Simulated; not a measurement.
Suppose Sr2SnO4 takes space group Cmmm (No. 65), with Sr on 4j; Sn on 2d; O on 4f, 2a and 2b.

Level of theory: DFT PBE, scalar-relativistic, plane waves, PAW. Cutoff 420 eV, Γ-centred mesh, Gaussian smearing, no spin polarisation.

Formation energies are uncorrected and refer to the elements' standard structures at the same level (O₂ as a molecule). The references include grey tin.

Problem. Predict the relaxed structure.

Solution.

Space group Cmmm (No. 65). a = 7.943 Å, b = 10.650 Å, c = 3.950 Å, α = 90.00°, β = 90.00°, γ = 90.00°
```tsv
atom	site	symmetry	x	y	z
Sr	4j	m2m	0.5000	0.1462	0.5000
Sn	2d	mmm	0.0000	0.0000	0.5000
O	4f	..2/m	0.2500	0.2500	0.5000
O	2a	mmm	0.0000	0.0000	0.0000
O	2b	mmm	0.5000	0.0000	0.0000
```

Sr is surrounded by 2 O at 2.27 Å and 2 O at 2.52 Å; around Sn lie 2 O at 1.98 Å; O on a site of symmetry 2/m has 2 Sr at 2.27 Å; O on a site of symmetry mmm has 2 Sn at 1.98 Å; 1 more site not described. Another local minimum with the same sites may exist.

Problem. And its energy and gap?

Solution. The formation energy is −1.23 eV/atom and the gap on the 6×6×10 mesh of the 7-atom cell is 0 eV (a metal).

The last run used Gaussian smearing of 0.10 eV. The cell is a metal run without spin; a magnetic state may lie lower. A structure relaxed within its symmetry needn't be a true minimum. Another cell of Sr2SnO4 relaxed alike, in I4/mmm (a cell as deposited in COD), lies 1.13 eV/atom lower, so this cell isn't the stable form at this level.

Wall times with 7 atoms in the input, where recorded: PBE single point, 11 s; PBE cell relaxation (3 runs), 69 s to 4.2 min each. They ran on one thread of Intel Xeon at 2.7 GHz. Launch command: `dft run input.yaml --threads 1 --pin off --max-ram 2560MiB --backend cpu --events-out ev --progress --plain --runs-dir out`. Each time covers all that its run computed. The hosts were shared, so the times are rough. The program was a development build.
